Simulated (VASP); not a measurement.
# Ni3Ge (Pm-3m) in VASP: further runs

One crystal, Ni3Ge, is run at these levels: LDA; tasks: single point.

All numbers are computed with VASP 6.6.1; they aren't measurements. Logs are shortened: lines on timing, memory, paths and dates and some standing lists are left out, and cuts for length are marked.

**1. The crystal as given**

The structure is cubic, space group Pm-3m (No. 221). The conventional cell has a = 3.530 Å, b = 3.530 Å, c = 3.530 Å, α = 90.00°, β = 90.00°, γ = 90.00°. Around Ge (site symmetry m-3m) lie 12 Ni at 2.50 Å. Ni (site symmetry 4/mmm) is surrounded by 4 Ge at 2.50 Å and 8 Ni at 2.50 Å.

The cell comes from a database or a generator and needn't be the stable form of this composition.

**2. Single point, LDA, collinear spin, ferromagnetic start**

INCAR reads:

```
SYSTEM = Ni3Ge
PREC = Accurate
ENCUT = 500
EDIFF = 1E-6
ISMEAR = 0
SIGMA = 0.05
LREAL = .False.
LASPH = .True.
NELM = 120
ALGO = Normal
ISIF = 2
LWAVE = .False.
LCHARG = .False.
ISPIN = 2
MAGMOM = 0 1 1 1
LORBIT = 11
LMAXMIX = 4
GGA = CA
```

KPOINTS reads:

```
regular mesh
0
Gamma
  8 8 8
  0 0 0
```

POSCAR reads:

```
Ni3Ge
1.0
    3.5303341067      0.0000000000      0.0000000000
    0.0000000000      3.5303341067      0.0000000000
    0.0000000000      0.0000000000      3.5303341067
Ge Ni
1 3
Direct
    0.0000000000      0.0000000000      0.0000000000
    0.5000000000      0.5000000000      0.0000000000
    0.0000000000      0.5000000000      0.5000000000
    0.5000000000      0.0000000000      0.5000000000
```

Potentials or basis: VASP PAW LDA potentials, release 64 (Ge, Ni).

On the command line:

```
cat potpaw_LDA.64/Ge/POTCAR potpaw_LDA.64/Ni/POTCAR > POTCAR
mpirun -np 1 vasp_std > vasp.out
```

OUTCAR:

```text
SYSTEM = Ni3Ge
   PREC = Accurate
   ENCUT = 500
   EDIFF = 1E-6
   ISMEAR = 0
   LREAL = .False.
   LASPH = .True.
   NELM = 120
   ISIF = 2
   ISPIN = 2
   LORBIT = 11
   GGA = CA

 ion  position               nearest neighbor table
   1  0.000  0.000  0.000-   2 2.50   3 2.50   4 2.50   3 2.50   4 2.50   2 2.50   3 2.50   3 2.50
                             2 2.50   4 2.50   4 2.50   2 2.50
   2  0.500  0.500  0.000-   1 2.50   3 2.50   4 2.50   3 2.50   4 2.50   1 2.50   4 2.50   4 2.50
                             1 2.50   3 2.50   3 2.50   1 2.50
   3  0.000  0.500  0.500-   1 2.50   2 2.50   4 2.50   1 2.50   2 2.50   1 2.50   4 2.50   1 2.50
                             2 2.50   4 2.50   2 2.50   4 2.50
   4  0.500  0.000  0.500-   1 2.50   2 2.50   3 2.50   1 2.50   2 2.50   2 2.50   3 2.50   2 2.50
                             1 2.50   3 2.50   1 2.50   3 2.50

  LATTYP: Found a simple cubic cell.
 ALAT       =     3.5303341067

  Lattice vectors:

 A1 = (   3.5303341067,   0.0000000000,   0.0000000000)
 A2 = (   0.0000000000,   3.5303341067,   0.0000000000)
 A3 = (   0.0000000000,   0.0000000000,   3.5303341067)

Analysis of symmetry for initial positions (statically):
=====================================================================
 Subroutine PRICEL returns:
 Original cell was already a primitive cell.

 Routine SETGRP: Setting up the symmetry group for a
 simple cubic supercell.

 Subroutine GETGRP returns: Found 48 space group operations
 (whereof 48 operations were pure point group operations)
 out of a pool of 48 trial point group operations.

The static configuration has the point symmetry O_h .

Analysis of symmetry for dynamics (positions and initial velocities):
=====================================================================
 Subroutine PRICEL returns:
 Original cell was already a primitive cell.

 Routine SETGRP: Setting up the symmetry group for a
 simple cubic supercell.

 Subroutine GETGRP returns: Found 48 space group operations
 (whereof 48 operations were pure point group operations)
 out of a pool of 48 trial point group operations.

The dynamic configuration has the point symmetry O_h .

Analysis of structural, dynamic, and magnetic symmetry:
=====================================================================
 Subroutine PRICEL returns:
 Original cell was already a primitive cell.

 Routine SETGRP: Setting up the symmetry group for a
 simple cubic supercell.

 Subroutine GETGRP returns: Found 48 space group operations
 (whereof 48 operations were pure point group operations)
 out of a pool of 48 trial point group operations.

The overall configuration has the point symmetry O_h .

[... 135 lines left out ...]
  energy-cutoff  :      500.00
  volume of cell :       44.00
 maximum number of plane-waves:      1141
 NGX is ok and might be reduce to    28
   NGX = 13   NGY = 13   NGZ = 13

 number of electron      33.9999981 magnetization       0.0021426

 number of electron      33.9999981 magnetization      -0.0001181

 Free energy of the ion-electron system (eV)
  ---------------------------------------------------
  ext. energy  EPLUGINS =         0.00000000
  ---------------------------------------------------
  free energy    TOTEN  =       -26.34769602 eV

  energy without entropy =      -26.34572729  energy(sigma->0) =      -26.34671165

 E-fermi :   9.5680     XC(G=0): -13.3313

 val. band max:        9.5071648152   @ k =   0.1250   0.1250   0.0000
 cond. band min:       9.5900437505   @ k =   0.5000   0.3750   0.3750
 fundamental gap:      0.0828789353
 Fermi energy:         9.5679670085

 spin component 1

 k-point     1 :       0.0000    0.0000    0.0000
  band No.  band energies     occupation
      1      -2.9265      1.00000
      2       4.7296      1.00000
      3       5.7728      1.00000
      4       5.7728      1.00000
      5       6.1709      1.00000
      6       6.1709      1.00000
[... 613 lines left out ...]
     22      17.3382      0.00000
     23      18.1282      0.00000

 [... further k-points ...]

 spin component 2

 k-point     1 :       0.0000    0.0000    0.0000
  band No.  band energies     occupation
      1      -2.9266      1.00000
      2       4.7296      1.00000
      3       5.7727      1.00000
      4       5.7727      1.00000
      5       6.1708      1.00000
      6       6.1708      1.00000
[... 613 lines left out ...]
     22      17.3382      0.00000
     23      18.1282      0.00000

 [... further k-points ...]

------------------------ aborting loop because EDIFF is reached ----------------------------------------

  FORCE on cell =-STRESS in cart. coord.  units (eV):
  Direction    XX          YY          ZZ          XY          YZ          ZX
  --------------------------------------------------------------------------------------
  -------------------------------------------------------------------------------------
  Total       -1.8732548     -1.8732548     -1.8732548      0.0000000     -0.0000000      0.0000000
  in kB      -68.2118779    -68.2118779    -68.2118779      0.0000000     -0.0000000      0.0000000
  external PRESSURE =     -68.2118779 kB  Pullay stress =       0.0000000 kB

 VOLUME and BASIS-vectors are now :
 -----------------------------------------------------------------------------
  energy-cutoff  :      500.00
  volume of cell :       44.00
      direct lattice vectors                 reciprocal lattice vectors
     3.530334107  0.000000000  0.000000000     0.283259309  0.000000000  0.000000000
     0.000000000  3.530334107  0.000000000     0.000000000  0.283259309  0.000000000
     0.000000000  0.000000000  3.530334107     0.000000000  0.000000000  0.283259309

 POSITION                                       TOTAL-FORCE (eV/Angst)
 -----------------------------------------------------------------------------------
      0.00000      0.00000      0.00000         0.000000      0.000000      0.000000
      1.76517      1.76517      0.00000         0.000000      0.000000      0.000000
      0.00000      1.76517      1.76517         0.000000      0.000000      0.000000
      1.76517      0.00000      1.76517         0.000000      0.000000      0.000000
 -----------------------------------------------------------------------------------
    total drift:                                0.000000      0.000000      0.000000

  FREE ENERGIE OF THE ION-ELECTRON SYSTEM (eV)
  ---------------------------------------------------
  free  energy   TOTEN  =       -26.3476960159 eV

  energy  without entropy=      -26.3457272933  energy(sigma->0) =      -26.34671165

 total charge

# of ion       s       p       d       tot
------------------------------------------
    1        1.097   1.236   0.163   2.496
    2        0.476   0.540   8.448   9.464
    3        0.476   0.540   8.448   9.464
    4        0.476   0.540   8.448   9.464
--------------------------------------------------
tot          2.526   2.857  25.506  30.888

 magnetization (x)

# of ion       s       p       d       tot
------------------------------------------
    1        0.000   0.000   0.000   0.000
    2        0.000   0.000  -0.000  -0.000
    3        0.000   0.000  -0.000  -0.000
    4        0.000   0.000  -0.000  -0.000
--------------------------------------------------
tot          0.000   0.000  -0.000  -0.000
```

OSZICAR:

```text
N       E                     dE             d eps       ncg     rms          rms(c)
DAV:   1     0.197607921058E+03    0.19761E+03   -0.15426E+04  3228   0.194E+03
DAV:   2    -0.192250108794E+02   -0.21683E+03   -0.20674E+03  3220   0.346E+02
DAV:   3    -0.291235992155E+02   -0.98986E+01   -0.95192E+01  3689   0.101E+02
DAV:   4    -0.292425781613E+02   -0.11898E+00   -0.11887E+00  3612   0.102E+01
DAV:   5    -0.292458776616E+02   -0.32995E-02   -0.32994E-02  4197   0.147E+00    0.188E+01
DAV:   6    -0.291307859171E+02    0.11509E+00   -0.34607E+01  3629   0.102E+02    0.154E+01
DAV:   7    -0.264316245414E+02    0.26992E+01   -0.10788E+01  3634   0.570E+01    0.361E+00
DAV:   8    -0.263635688813E+02    0.68056E-01   -0.39540E-01  3427   0.516E+00    0.136E+00
DAV:   9    -0.263498958895E+02    0.13673E-01   -0.17676E-02  4374   0.175E+00    0.541E-01
DAV:  10    -0.263484684915E+02    0.14274E-02   -0.12535E-03  3742   0.361E-01    0.254E-01
DAV:  11    -0.263476858714E+02    0.78262E-03   -0.52664E-04  4202   0.282E-01    0.596E-02
DAV:  12    -0.263476983934E+02   -0.12522E-04   -0.72085E-05  3704   0.840E-02    0.379E-02
DAV:  13    -0.263476961255E+02    0.22680E-05   -0.36387E-06  3487   0.301E-02    0.150E-02
DAV:  14    -0.263476960159E+02    0.10959E-06   -0.12344E-06  2351   0.136E-02
   1 F= -.26347696E+02 E0= -.26346712E+02  d E =-.196872E-02  mag=    -0.0001
```

stdout:

```text
POSCAR found type information on POSCAR GeNi
 POSCAR found :  2 types and       4 ions
 scaLAPACK will be used
 LDA part: xc-table for (Slater(with rela. corr.)+CA(PZ))
 , standard interpolation
 POSCAR, INCAR and KPOINTS ok, starting setup
 FFT: planning ... GRIDC
 FFT: planning ... GRID_SOFT
 FFT: planning ... GRID
 WAVECAR not read
 entering main loop
```

Wall time 33 s (1 thread of Intel Xeon Platinum 8559C (Emerald Rapids), shared host); peak memory 0.18 GiB.

What came out:

| Quantity | Value |
| --- | --- |
| Free energy | -26.3477 eV |
| Pressure | -6.8 GPa |
| Band gap on the k mesh | none (metal or under the smearing width) |
| Net moment | 0.00 μB per cell |
| Valence electrons inside the program's atomic spheres | Ge 2.50; Ni 9.46 |

**3. Single point, LDA, collinear spin, ferromagnetic start**

run.py reads:

```python
from ase.calculators.vasp import Vasp
from ase.dft.bandgap import bandgap
from ase.io import read

atoms = read('POSCAR')
atoms.set_initial_magnetic_moments([0.0, 1.0, 1.0, 1.0])
calc = Vasp(
    directory='calc',
    xc='lda',
    pp='LDA',
    setups='minimal',
    prec='Accurate',
    encut=500,
    ediff=1e-06,
    ismear=0,
    sigma=0.05,
    lreal=False,
    lasph=True,
    nelm=120,
    algo='Normal',
    isif=2,
    lwave=False,
    lcharg=True,
    ispin=2,
    lorbit=11,
    lmaxmix=4,
    lelf=True,
    lvhar=True,
    kpts=[8, 8, 8],
    gamma=True,
    nbands=29,
)
atoms.calc = calc

print('energy (eV):', atoms.get_potential_energy())
print('free energy (eV):', atoms.get_potential_energy(force_consistent=True))
print('forces (eV/A):')
print(atoms.get_forces())
print('stress (eV/A^3, Voigt):', atoms.get_stress())
print('Fermi level (eV):', calc.get_fermi_level())
print('moment (muB):', atoms.get_magnetic_moment())
print('site moments (muB):', atoms.get_magnetic_moments())
gap, top, bottom = bandgap(calc)
print('band gap (eV):', gap, 'from (spin, k, band)', top, 'to', bottom)
```

POSCAR is that of step 2.

Potentials or basis: VASP PAW LDA potentials, release 64 (Ge, Ni).

On the command line:

```
python run.py
```

The program printed:

```text
energy (eV): -26.34671092
free energy (eV): -26.34769551
forces (eV/A):
[[0. 0. 0.]
 [0. 0. 0.]
 [0. 0. 0.]
 [0. 0. 0.]]
stress (eV/A^3, Voigt): [0.04210332 0.04210332 0.04210332 0.         0.         0.        ]
Fermi level (eV): 9.56796814
moment (muB): -0.0035738
site moments (muB): [ 0. -0. -0. -0.]
band gap (eV): 0.0 from (spin, k, band) (None, None, None) to (None, None, None)
```

OUTCAR:

```text
ENCUT = 500.000000
   EDIFF = 1.00e-06
   PREC = Accurate
   ISIF = 2
   ISMEAR = 0
   ISPIN = 2
   LORBIT = 11
   NELM = 120
[... 1807 lines left out ...]
    1        1.097   1.236   0.163   2.496
    2        0.476   0.540   8.447   9.464
    3        0.476   0.540   8.447   9.464
    4        0.476   0.540   8.447   9.464
--------------------------------------------------
tot          2.526   2.857  25.505  30.888

 magnetization (x)

# of ion       s       p       d       tot
------------------------------------------
    1       -0.000   0.000   0.000   0.000
    2        0.000   0.000  -0.000  -0.000
    3        0.000   0.000  -0.000  -0.000
    4        0.000   0.000  -0.000  -0.000
--------------------------------------------------
tot          0.000   0.000  -0.001  -0.001
```

INCAR:

```text
ENCUT = 500.000000
SIGMA = 0.050000
EDIFF = 1.00e-06
ALGO = Normal
PREC = Accurate
ISIF = 2
ISMEAR = 0
ISPIN = 2
LMAXMIX = 4
LORBIT = 11
NBANDS = 29
NELM = 120
LASPH = .TRUE.
LCHARG = .TRUE.
LELF = .TRUE.
LVHAR = .TRUE.
LWAVE = .FALSE.
LREAL = .FALSE.
MAGMOM = 1*0.0000 3*1.0000
```

Run time: 44 s. Hardware: 1 thread of Intel Xeon Platinum 8559C (Emerald Rapids), shared host; peak memory 0.19 GiB.

Results:

| Quantity | Value |
| --- | --- |
| Free energy | -26.3477 eV |
| Pressure | -6.7 GPa |
| Band gap on the k mesh | none (metal or under the smearing width) |
| Net moment | 0.00 μB per cell |
| Valence electrons inside the program's atomic spheres | Ge 2.50; Ni 9.46 |

**4. For comparison**

An earlier run on the cell as given: functional PBE; potentials or basis VASP PAW PBE potentials, release 64 (Ge_d, Ni); cutoff 520 eV; k mesh 8 × 8 × 8; occupations fermi-dirac, width 0.05 eV; collinear spin, ferromagnetic start; starting moments [0.0, 1.0, 1.0, 1.0] μB.

- Pressure: 8.6 GPa
- Band gap on the k mesh: none (metal or under the smearing width)
- Net moment: 0.00 μB per cell
- Valence electrons inside the program's atomic spheres: Ge 12.47; Ni 9.45
